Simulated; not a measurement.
# ScCuO2: which magnetic state does the SCF reach?

Is ScCuO2 magnetic at this level, in which order, and do all starts find it? Single-point runs from several starts follow. The cell (8 atoms) is ScCuO₂ in its deposited structure (space group R-3m, primitive cell doubled). Source: COD entry 1539824, which need not be the ambient phase.

Computed with an electronic-structure code (DFT PBE+U, PAW, plane waves, scalar-relativistic; U − J = 5.7 eV on Cu d, unless a step's input says otherwise).

**1. The system as given**

The structure is trigonal, space group R-3m (No. 166). Conventional cell: a = 3.215 Å, b = 3.215 Å, c = 17.089 Å, α = 90.00°, β = 90.00°, γ = 120.00°. Around Sc (site symmetry -3m) lie 6 O at 2.13 Å. O (site symmetry 3m) is surrounded by 1 Cu at 1.80 Å and 3 Sc at 2.13 Å. Cu (site symmetry -3m) has 2 O at 1.80 Å as nearest neighbours.

Structure file:

```cif
data_structure
_symmetry_space_group_name_H-M 'P 1'
_symmetry_Int_Tables_number 1
_cell_length_a 5.9912
_cell_length_b 11.9824
_cell_length_c 5.9912
_cell_angle_alpha 31.132
_cell_angle_beta 31.132
_cell_angle_gamma 31.132
_cell_volume 102.01
loop_
_atom_site_label
_atom_site_type_symbol
_atom_site_fract_x
_atom_site_fract_y
_atom_site_fract_z
_atom_site_occupancy
Sc1 Sc 0.50000 0.25000 0.50000 1
Sc2 Sc 0.50000 0.75000 0.50000 1
O1 O 0.10520 0.05260 0.10520 1
O2 O 0.10520 0.55260 0.10520 1
O3 O 0.89480 0.44740 0.89480 1
O4 O 0.89480 0.94740 0.89480 1
Cu1 Cu 0.00000 0.00000 0.00000 1
Cu2 Cu 0.00000 0.50000 0.00000 1
```

In tables a label like Cu8 counts atoms in the order of input.yaml; a structure file may count by element.

The first starts: parallel moments, plain SCF; opposed moments +-, plain SCF; no spin polarisation; spin on, no moments given (the program may seed its own), plain SCF. What is tried next depends on their ends.

A plain SCF has the search for lower states switched off and ends at the first converged state. 

The total moment includes the space between the atomic spheres.

**2. Parallel moments, plain SCF**

input.yaml reads:

```yaml
crystal:
  lattice:
    - [1.60774899, 0.92823431, 5.69633]
    - [-3.21549797, 1.85646862, 11.39266]
    - [0.0, -1.85646862, 5.69633]
  atoms:
    - { symbol: Sc, position: [0.5, 0.25, 0.5] }
    - { symbol: Sc, position: [0.5, 0.75, 0.5] }
    - { symbol: O, position: [0.1052, 0.0526, 0.1052] }
    - { symbol: O, position: [0.1052, 0.5526, 0.1052] }
    - { symbol: O, position: [0.8948, 0.4474, 0.8948] }
    - { symbol: O, position: [0.8948, 0.9474, 0.8948] }
    - { symbol: Cu, position: [0.0, 0.0, 0.0], spin: 1.0 }
    - { symbol: Cu, position: [0.0, 0.5, 0.0], spin: 1.0 }
magnetization:
  spin_polarized: true
hamiltonian:
  xc: pbe
  pseudopotentials: { kind: paw }
  hubbard: { sites: [{ species: Cu, l: d, u_eff: 5.7 }] }
basis:
  ecutwfc: 420
kpoints:
  mp_grid: { grid: [6, 3, 6] }
scf:
  occupations: { method: fermi_dirac, width: 0.1 }
  lower_state_search: "off"
output:
  forces: true
  stress: true
```

The log of the run, shortened:

```text
basis.fft_grid_basis auto: the FFT boxes are laid along the combinations [[1, 0, -1], [-1, 1, -1], [0, 0, 1]] of the cell's own vectors, 3.215, 5.569 and 5.991 Å long. The dense box has 24×40×45 points. Along the cell's own vectors, as sized, it would have 45×81×45, 3.80 times as many. [...]
Sc: projections on atomic orbitals take those of the free atom [Ne] 3s2 3p6 3d1 4s2, of charge +0.00 (hamiltonian.pseudopotentials.projection_atoms); the dataset's partial waves leave at most 3.7e-7 of an orbital's norm unspanned inside its sphere
O: projections on atomic orbitals take those of the free atom [He] 2s2 2p4, of charge +0.00 (hamiltonian.pseudopotentials.projection_atoms); the dataset's partial waves leave at most 1.9e-8 of an orbital's norm unspanned inside its sphere
Cu: projections on atomic orbitals take those of the free atom [Ne] 3s2 3p6 3d10 4s1, of charge +0.00 (hamiltonian.pseudopotentials.projection_atoms); the dataset's partial waves leave at most 2.0e-6 of an orbital's norm unspanned inside its sphere
[...]
Pseudopotentials: kind: paw
Pseudopotential: Sc, paw, valence charge 11, recommended cutoff 420 eV (normal), Sc.paw
Pseudopotential: O, paw, valence charge 6, recommended cutoff 420 eV (normal), O.paw
Pseudopotential: Cu, paw, valence charge 19, recommended cutoff 420 eV (normal), Cu.paw
Functional definition: PBE
[...]
Crystal: 8 atoms, lattice volume = 102.012 Å³
[...]
SCF iter  17: F=-19799.140356 eV  HF=-19799.140356 eV  |F-HF|=3.64e-12  |Δ(HF+E_count)|=   1.38e-9  Δρ=1.15e-7 (↑9.90e-8 ↓1.15e-7)  dr2=5.26e-11  dr2_m=3.52e-12  M=-0.000 μB ∫|m|=0.000 μB  ethr=1.48e-12  ⟨swp⟩=1.0  Hψ=9802  notcnv=0
WARN: the starting moments were not kept: the SCF closed with an absolute magnetisation of 2.1e-6 μB, where they sum to 2 μB in size (2 sites). That is at most 0.1 of that sum. Measured as dr2_m measures the in/out step, that magnetisation stands 6.6e-13 eV from none, at or under the [...]
SCF converged after 17 iterations
Magnetization: -0.0000 μB (42.0000 up, 42.0000 down)
Absolute magnetization: 0.0000 μB (∫|ρ↑−ρ↓|, with the PAW one-centre terms)
Spin contamination: 0.0000 ħ² per cell (⟨S²⟩ above its minimum at these occupations)
[...]
Free energy (F): -19799.140356 eV
[...]
E sigma→0 (E₀):  -19799.140356 eV
Entropy (-TS):   -0.000000 eV (-0.000 meV/atom)
Fermi energy:    10.223554 eV
[...]
--- Forces (eV/Å), atoms counted from 1 ---
  atom   1  Sc     0.00000000    -0.00000000     0.00000000
  atom   2  Sc     0.00000000     0.00000000     0.00000000
  atom   3  O      0.00000000    -0.00000000     1.41849874
  atom   4  O      0.00000000    -0.00000000     1.41849874
  atom   5  O     -0.00000000     0.00000000    -1.41849874
  atom   6  O     -0.00000000     0.00000000    -1.41849874
  atom   7  Cu    -0.00000000     0.00000000    -0.00000000
  atom   8  Cu     0.00000000    -0.00000000     0.00000000
[...]
--- Stress (GPa, compression-positive) ---
        0.859203       0.000000       0.000000
        0.000000       0.859203      -0.000000
        0.000000      -0.000000      11.657319
  P = ⅓ Tr σ = 4.4586 GPa (44.586 kbar)
Occupation matrices written to <dir>
```

Wall time 25 s (2 threads of an x86-64 CPU, shared host); peak memory 0.74 GiB.

The state reached is non-magnetic, a gap of 3.02 eV on the k-mesh.

**3. Opposed moments +-, plain SCF**

Edit input.yaml of step 2 so:

```diff
@@ -13,3 +13,3 @@
     - { symbol: Cu, position: [0.0, 0.0, 0.0], spin: 1.0 }
-    - { symbol: Cu, position: [0.0, 0.5, 0.0], spin: 1.0 }
+    - { symbol: Cu, position: [0.0, 0.5, 0.0], spin: -1.0 }
 magnetization:
```

The log of the run, shortened:

```text
[... 17 lines as in an earlier run ...]
Symmetry: 4 space group operations
Space group: C2/m (ITA 12), of the structure as read, at distance tolerance 4.7e-5 Å
Magnetic group: BNS 12.63 (UNI 70), of the structure as read, at distance tolerance 4.7e-5 Å
[... 9 lines as in an earlier run ...]
Starting moments: Σ|m| = 2 μB on 2 of 8 sites
Starting magnetic order: antiferromagnet; a translation exchanges its spin sublattices: spin-degenerate at every k-point
[... 2 lines as in an earlier run ...]
spin-down is spin-up translated by (0, 0.5, 0): one eigenproblem is solved per k-point and the antiferromagnetic symmetry of the starting moments is kept exactly by this SCF (crystal.symmetry.spin_inversion_symmetry: false solves both channels; [...]
SCF iter   1: F=—  HF=-19798.598901 eV  |F-HF|=—  |Δ(HF+E_count)|=         —  Δρ=6.86e-2 (↑6.86e-2 ↓6.86e-2)  dr2=2.35e0  dr2_m=3.66e0  M=0.000 μB ∫|m|=0.250 μB  β_m=0.30  ethr=2.78e-3  ⟨swp⟩=1.0  Hψ=7313  notcnv=0
[...]
[... 1 line as in an earlier run ...]
[...]
spin-set hold released at iteration 8 (site moments contracting): the magnetisation degrees of freedom join the quasi-Newton model from the next iteration; the mixer history was flushed
[...]
SCF iter  17: F=-19799.140356 eV  HF=-19799.140356 eV  |F-HF|=3.64e-12  |Δ(HF+E_count)|=   1.29e-9  Δρ=1.36e-7 (↑1.36e-7 ↓1.36e-7)  dr2=5.48e-11  dr2_m=9.47e-12  M=0.000 μB ∫|m|=0.000 μB  ethr=1.53e-12  ⟨swp⟩=1.0  Hψ=4354  notcnv=0
WARN: the starting moments were not kept: the SCF closed with an absolute magnetisation of 3.3e-6 μB, where they sum to 2 μB in size (2 sites). That is at most 0.1 of that sum. Measured as dr2_m measures the in/out step, that magnetisation stands 2.1e-12 eV from none, at or under the [...]
SCF converged after 17 iterations
Magnetization: 0.0000 μB (42.0000 up, 42.0000 down)
Absolute magnetization: 0.0000 μB (∫|ρ↑−ρ↓|, with the PAW one-centre terms)
Spin contamination: 0.0000 ħ² per cell (⟨S²⟩ above its minimum at these occupations)
[...]
Free energy (F): -19799.140356 eV
[...]
E sigma→0 (E₀):  -19799.140356 eV
Entropy (-TS):   -0.000000 eV (-0.000 meV/atom)
Fermi energy:    10.223554 eV
[... 32 lines left out: energy terms, forces, stress ...]
Occupation matrices written to <dir>
```

Run time: 12 s. Hardware: 2 threads of an x86-64 CPU, shared host; peak memory 0.74 GiB.

This is the state of step 2 again (non-magnetic), after 17 iterations.

**4. No spin polarisation**

Edit input.yaml of step 3 so:

```diff
@@ -12,6 +12,4 @@
     - { symbol: O, position: [0.8948, 0.9474, 0.8948] }
-    - { symbol: Cu, position: [0.0, 0.0, 0.0], spin: 1.0 }
-    - { symbol: Cu, position: [0.0, 0.5, 0.0], spin: -1.0 }
-magnetization:
-  spin_polarized: true
+    - { symbol: Cu, position: [0.0, 0.0, 0.0] }
+    - { symbol: Cu, position: [0.0, 0.5, 0.0] }
 hamiltonian:
```

The log of the run, shortened:

```text
[... 16 lines as in an earlier run ...]
Bands: 50, of which v1, the nominal top of the filled ones, is band 42 counted from 1 (41 counted from 0)
[... 10 lines as in an earlier run ...]
[...]
[... 2 lines as in an earlier run ...]
SCF iter   1: F=—  HF=-19799.269544 eV  |F-HF|=—  |Δ(HF+E_count)|=         —  Δρ=5.72e-2  dr2=2.64e0  ethr=3.10e-3  ⟨swp⟩=4.9  Hψ=5137  notcnv=0
[...]
SCF iter  10: F=-19799.140356 eV  HF=-19799.140356 eV  |F-HF|=1.27e-8  |Δ(HF+E_count)|=   3.17e-7  Δρ=3.85e-6  dr2=2.03e-8  ethr=1.19e-10  ⟨swp⟩=2.9  Hψ=6158  notcnv=0
[...]
SCF converged after 10 iterations
Free energy (F): -19799.140356 eV
[...]
E sigma→0 (E₀):  -19799.140356 eV
Entropy (-TS):   -0.000000 eV (-0.000 meV/atom)
Fermi energy:    10.223575 eV
[... 32 lines left out: energy terms, forces, stress ...]
Occupation matrices written to <dir>
```

Wall time 12 s (2 threads of an x86-64 CPU, shared host); peak memory 0.65 GiB.

Nothing new: the 10 iterations lead to the state found in step 2 (non-magnetic).

**5. Spin on, no moments given (the program may seed its own), plain SCF**

Edit input.yaml of step 4 so:

```diff
@@ -28 +28,3 @@
   stress: true
+magnetization:
+  spin_polarized: true
```

The log of the run, shortened:

```text
[... 4 lines as in an earlier run ...]
band count auto-derived: 52 (N_el = 84.0; filled up to band 42; 51 by the electrons, moments and atoms)
[... 26 lines as in an earlier run ...]
[...]
SCF iter   1: F=—  HF=-19799.206805 eV  |F-HF|=—  |Δ(HF+E_count)|=         —  Δρ=2.90e-2 (↑2.90e-2 ↓2.90e-2)  dr2=2.50e0  dr2_m=0.00e0  M=0.000 μB ∫|m|=0.000 μB  β_m=0.30  ethr=2.96e-3  ⟨swp⟩=1.0  Hψ=7289  notcnv=0
[...]
[... 1 line as in an earlier run ...]
[...]
SCF iter  13: F=-19799.140356 eV  HF=-19799.140356 eV  |F-HF|=3.12e-9  |Δ(HF+E_count)|=   2.79e-7  Δρ=2.31e-6 (↑2.31e-6 ↓2.31e-6)  dr2=2.18e-8  dr2_m=0.00e0  M=0.000 μB ∫|m|=0.000 μB  ethr=1.19e-10  ⟨swp⟩=2.1  Hψ=5838  notcnv=0
[...]
SCF converged after 13 iterations
Magnetization: 0.0000 μB (42.0000 up, 42.0000 down)
Absolute magnetization: 0.0000 μB (∫|ρ↑−ρ↓|)
Spin contamination: 0.0000 ħ² per cell (⟨S²⟩ above its minimum at these occupations)
Per-site moments (μB) at R_I (Å): [(0.0, 0.879875431015053), (0.0, 0.8798754310150525), (0.0, 0.74157672105), (0.0, 0.7415767210499997), (0.0, 0.7415767210499997), (0.0, 0.7415767210499997), (0.0, 0.7415767210499997), (0.0, 0.7415767210499997)]
Free energy (F): -19799.140356 eV
[...]
E sigma→0 (E₀):  -19799.140356 eV
Entropy (-TS):   -0.000000 eV (-0.000 meV/atom)
Fermi energy:    10.223549 eV
[... 32 lines left out: energy terms, forces, stress ...]
Occupation matrices written to <dir>
```

Wall time 11 s (2 threads of an x86-64 CPU, shared host); peak memory 0.74 GiB.

Nothing new: the 13 iterations lead to the state found in step 2 (non-magnetic).

**6. Parallel moments scaled by 0.2, plain SCF**

Edit input.yaml of step 5 so:

```diff
@@ -12,4 +12,6 @@
     - { symbol: O, position: [0.8948, 0.9474, 0.8948] }
-    - { symbol: Cu, position: [0.0, 0.0, 0.0] }
-    - { symbol: Cu, position: [0.0, 0.5, 0.0] }
+    - { symbol: Cu, position: [0.0, 0.0, 0.0], spin: 0.2 }
+    - { symbol: Cu, position: [0.0, 0.5, 0.0], spin: 0.2 }
+magnetization:
+  spin_polarized: true
 hamiltonian:
@@ -28,3 +30 @@
   stress: true
-magnetization:
-  spin_polarized: true
```

The log of the run, shortened:

```text
[... 16 lines as in an earlier run ...]
Bands: 51, of which v1, the nominal top of the filled ones, is band 42 counted from 1 (41 counted from 0)
[... 12 lines as in an earlier run ...]
Starting moments: Σ|m| = 0.4 μB on 2 of 8 sites
[... 2 lines as in an earlier run ...]
[...]
SCF iter   1: F=—  HF=-19799.197915 eV  |F-HF|=—  |Δ(HF+E_count)|=         —  Δρ=3.82e-2 (↑2.30e-2 ↓3.82e-2)  dr2=2.48e0  dr2_m=1.51e-1  M=0.000 μB ∫|m|=0.058 μB  β_m=0.30  ethr=2.94e-3  ⟨swp⟩=1.0  Hψ=14481  notcnv=0
[...]
[... 1 line as in an earlier run ...]
[...]
spin-set hold released at iteration 8 (site moments contracting): the magnetisation degrees of freedom join the quasi-Newton model from the next iteration; the mixer history was flushed
[...]
SCF iter  16: F=-19799.140356 eV  HF=-19799.140356 eV  |F-HF|=2.18e-11  |Δ(HF+E_count)|=   5.25e-9  Δρ=3.82e-7 (↑3.05e-7 ↓3.82e-7)  dr2=3.76e-10  dr2_m=3.11e-12  M=-0.000 μB ∫|m|=0.000 μB  ethr=5.07e-12  ⟨swp⟩=1.0  Hψ=8613  notcnv=0
WARN: the starting moments were not kept: the SCF closed with an absolute magnetisation of 1.9e-6 μB, where they sum to 0.4 μB in size (2 sites). That is at most 0.1 of that sum. Measured as dr2_m measures the in/out step, that magnetisation stands 9.0e-13 eV from none, at or under the [...]
SCF converged after 16 iterations
Magnetization: -0.0000 μB (42.0000 up, 42.0000 down)
Absolute magnetization: 0.0000 μB (∫|ρ↑−ρ↓|, with the PAW one-centre terms)
Spin contamination: 0.0000 ħ² per cell (⟨S²⟩ above its minimum at these occupations)
[...]
Free energy (F): -19799.140356 eV
[...]
E sigma→0 (E₀):  -19799.140356 eV
Entropy (-TS):   -0.000000 eV (-0.000 meV/atom)
Fermi energy:    10.223554 eV
[... 32 lines left out: energy terms, forces, stress ...]
Occupation matrices written to <dir>
```

Wall time 17 s (2 threads of an x86-64 CPU, shared host); peak memory 0.75 GiB.

The run ends in the same state as step 2 (non-magnetic); it took 16 iterations.

(Part 1 of 2 ends here.)
